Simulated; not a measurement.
Crystal: TlCrTe2.

```
Tl Te Cr
1.0
     4.10983    0.00000    0.00000
    -2.05492    3.55922    0.00000
     0.00000    0.00000    7.94888
Tl Te Cr
1 2 1
Direct
  0.00000 0.00000 0.00000
  0.33333 0.66667 0.31670
  0.66667 0.33333 0.68330
  0.00000 0.00000 0.50000
```

The cell comes from a database or a generator and needn't be the stable form of this composition.

Base run:

* Program: an electronic-structure code
* Functional: PBE
* Potentials or basis: built-in PAW
* Cutoff: 420 eV (not typed: the program's choice for these potentials)
* k mesh: 6 × 6 × 3
* Occupations: fermi-dirac, width 0.05 eV
* Spin: collinear spin, ferromagnetic start
* Starting moments: [0.0, 0.0, 0.0, 0.8] μB
* Fixed moment: 0.8 μB

Its results: pressure -1.6 GPa; site moments Tl -0.02; Te -0.05; Cr +0.95 μB; largest force 0.373 eV/Å.

Q: The run is repeated on the same cell with these changes: fixed moment from 0.8 μB to 4.5 μB; moments at the start from [0.0, 0.0, 0.0, 0.8] to [0.0, 0.0, 0.0, 4.5]. What comes out?

A: Pressure 1.0 GPa; site moments Tl +0.11; Te +0.11; Cr +3.46 μB; largest force 0.083 eV/Å.

Caveats: the total moment is fixed, so each spin has its own Fermi level; a cell with one magnetic atom can't hold antiferromagnetic order, which such compounds often take; the thresholds are loose for stress.

Run times: of two timed runs behind this (PBE single point; inputs of 4 atoms), the shorter took 8.7 s of wall time and the longer 11 s, on 2 threads of Arm Neoverse V1. Launch command: `dft run input.yaml --threads 2 --pin off --max-ram 5632MiB --backend cpu --events-out ev --progress --plain --runs-dir out`. The hosts were shared, so the times are rough. The program was a development build.
